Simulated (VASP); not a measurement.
Wanted: the native input for a VASP 6.6.1 run.

| Quantity | Value |
| --- | --- |
| Task | single point |
| Functional | PBE |
| Potentials or basis | VASP PAW PBE potentials, release 64 (Fe, O, Bi_d) |
| Cutoff | 520 eV |
| k mesh | 9 × 9 × 9 |
| Occupations | fermi-dirac, width 0.1 eV |
| Spin | no spin polarisation |
| Dipole correction | no |
| Further INCAR settings | ALGO = Fast; EDIFF = 1e-06; NBANDS = 28 |

The structure of FeBiO3 lies in POSCAR:

```
FeBiO3
1.0
    4.0000410000      0.0000000000      0.0000000000
    0.0279250000      3.9999400000      0.0000000000
    0.0279250000      0.0277330000      3.9998490000
Fe O Bi
1 3 1
Direct
    0.5000000000      0.5000000000      0.5000000000
    0.0000000000      0.5000000000      0.5000000000
    0.5000000000      0.0000000000      0.5000000000
    0.5000000000      0.5000000000      0.0000000000
    0.0000000000      0.0000000000      0.0000000000
```

Measurements of this composition are mostly on another form, of space group No. 161.

One way to write it, as run:

INCAR

```
SYSTEM = FeBiO3
ALGO = Fast
EDIFF = 1E-6
ENCUT = 520
GGA = PE
ISIF = 2
ISMEAR = -1
LASPH = .TRUE.
LCHARG = .FALSE.
LREAL = .FALSE.
LWAVE = .FALSE.
NBANDS = 28
NELM = 100
PREC = Accurate
SIGMA = 0.1
```

KPOINTS

```
k-points
0
G
  9 9 9
  0 0 0
```

Potentials or basis: VASP PAW PBE potentials, release 64 (Fe, O, Bi_d).

Run with:

```console
$ cat potpaw_PBE.64/Fe/POTCAR potpaw_PBE.64/O/POTCAR potpaw_PBE.64/Bi_d/POTCAR > POTCAR
$ mpirun -np 1 vasp_std > vasp.out
```

It gave:

* Pressure: -20.1 GPa
* Band gap on the k mesh: none (metal or under the smearing width)

Caveat: so large a pressure means that the cell lies far from this level's equilibrium, or that cutoff or potentials fall short; spin-orbit coupling is left out, which moves the levels of the heavy elements; an odd number of electrons without spin polarisation forces a metal; a magnetic or distorted state may lie lower; the run has no spin polarisation; semilocal functionals often make such compounds metallic where correlation or magnetic order opens a gap, which also shifts bond lengths.

Wall time 90 s on 1 thread of AMD EPYC 9R45 96-Core Processor (Zen 5) (shared host), peak memory 0.24 GiB.
